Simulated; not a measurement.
SrPb$_{3}$, DFT, LDA, all-electron PAW with datasets made for the crystal, scalar-relativistic, run on 1 thread of Arm Neoverse V1 on a shared host.

The cell is COD entry 1523141, as deposited and not checked against the literature; nothing was relaxed. It is an old determination, and later ones may differ. The listed cell was then made from it by scaling, straining or moving an atom.

Command: `dft run input.yaml --threads 1 --pin off --max-ram 4096MiB --backend cpu --events-out ev --progress --plain --runs-dir out`

```yaml
crystal:
  lattice:
    - [4.971461915, 0.0, 0.0]
    - [0.0, 4.971461915, 0.0]
    - [0.0, 0.0, 5.0416944748]
  atoms:
    - { symbol: Sr, position: [0.0, 0.0, 0.0] }
    - { symbol: Pb, position: [0.5, 0.5, 0.0] }
    - { symbol: Pb, position: [0.0, 0.5, 0.5] }
    - { symbol: Pb, position: [0.5, 0.0, 0.5] }
kpoints:
  mp_grid: { grid: [7, 7, 7] }
scf:
  occupations: { method: fermi_dirac, width: 0.03 }
hamiltonian:
  xc: lda
  pseudopotentials: { kind: all_electron, datasets: crystal }
output:
  forces: true
  stress: true
  eigenvalues: true
  efg: { contact_densities: true }
```

Q: How large is the problem that the program sets up?

A: 40 irreducible k-points, 1197 plane waves at Γ, 32 bands.

Q: About how long does it take, and how much memory does it use?

A: 23 s of wall time for 9 SCF iterations, with a peak of 0.61 GiB. Times on shared machines scatter by tens of per cent.

Q: And the same cell and mesh by PAW (frozen-core files), asked for forces, stress, eigenvalues, efg, on the same hardware?

A: 15 s, peak memory 0.46 GiB.
